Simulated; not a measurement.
# LiCSN: the cost of one run

Computed with an electronic-structure code (DFT, PBE, plane-wave PAW, default files, scalar-relativistic, as far as a step names no other, unless a step's input says otherwise).

## Step 1: Starting point

The structure is orthorhombic, space group Pnma (No. 62). Conventional cell: a = 12.343 Å, b = 3.859 Å, c = 5.345 Å, α = 90.00°, β = 90.00°, γ = 90.00°. Li (site symmetry m) has 1 N at 2.05 Å as nearest neighbours. C (site symmetry m) has 1 N at 1.19 Å as nearest neighbours. Around S (site symmetry m) lie 1 C at 1.63 Å. N (site symmetry m) is surrounded by 1 C at 1.19 Å.

As a file:

```
Li C S N
1.0
    12.34309    0.00000    0.00000
     0.00000    3.85878    0.00000
     0.00000    0.00000    5.34540
Li C S N
4 4 4 4
Direct
  0.90123 0.25000 0.43864
  0.40123 0.25000 0.06136
  0.09877 0.75000 0.56136
  0.59877 0.75000 0.93864
  0.60947 0.25000 0.38956
  0.10947 0.25000 0.11044
  0.39053 0.75000 0.61044
  0.89053 0.75000 0.88956
  0.68583 0.25000 0.63771
  0.18583 0.25000 0.86229
  0.31417 0.75000 0.36229
  0.81417 0.75000 0.13771
  0.55471 0.25000 0.20581
  0.05471 0.25000 0.29418
  0.44528 0.75000 0.79419
  0.94529 0.75000 0.70581
```

## Step 2: First run, atoms as given

Contents of input.yaml:

```yaml
crystal:
  lattice:
    - [12.343091, 0.0, 0.0]
    - [0.0, 3.858783, 0.0]
    - [0.0, 0.0, 5.345396]
  atoms:
    - { symbol: Li, position: [0.901234, 0.25, 0.438641] }
    - { symbol: Li, position: [0.401234, 0.25, 0.061359] }
    - { symbol: Li, position: [0.098766, 0.75, 0.561359] }
    - { symbol: Li, position: [0.598766, 0.75, 0.938641] }
    - { symbol: C, position: [0.609468, 0.25, 0.389557] }
    - { symbol: C, position: [0.109468, 0.25, 0.110443] }
    - { symbol: C, position: [0.390532, 0.75, 0.610443] }
    - { symbol: C, position: [0.890532, 0.75, 0.889557] }
    - { symbol: S, position: [0.685827, 0.25, 0.63771] }
    - { symbol: S, position: [0.185827, 0.25, 0.86229] }
    - { symbol: S, position: [0.314173, 0.75, 0.36229] }
    - { symbol: S, position: [0.814173, 0.75, 0.13771] }
    - { symbol: "N", position: [0.554715, 0.25, 0.205815] }
    - { symbol: "N", position: [0.054715, 0.25, 0.294185] }
    - { symbol: "N", position: [0.445285, 0.75, 0.794185] }
    - { symbol: "N", position: [0.945285, 0.75, 0.705815] }
kpoints:
  mp_grid: { grid: [3, 7, 5] }
scf:
  occupations: { method: fermi_dirac, width: 0.02 }
hamiltonian:
  xc: pbe
  pseudopotentials: { kind: paw }
output:
  forces: true
  stress: true
  populations: true
  efg:
    quadrupole_moments_barn: { Li: -0.0401, S: -0.0694, "N": 0.02044 }
    contact_densities: true
```

Run with:

```sh
$ dft run input.yaml --threads 1 --pin off --max-ram 2560MiB --backend cpu --events-out ev --progress --plain --runs-dir out
```

What time and memory should one allow on 1 thread of Intel Xeon Platinum 8259CL at 2.50GHz (Skylake/Cascade Lake), shared host?

About 28 s, with a peak of 0.75 GiB.
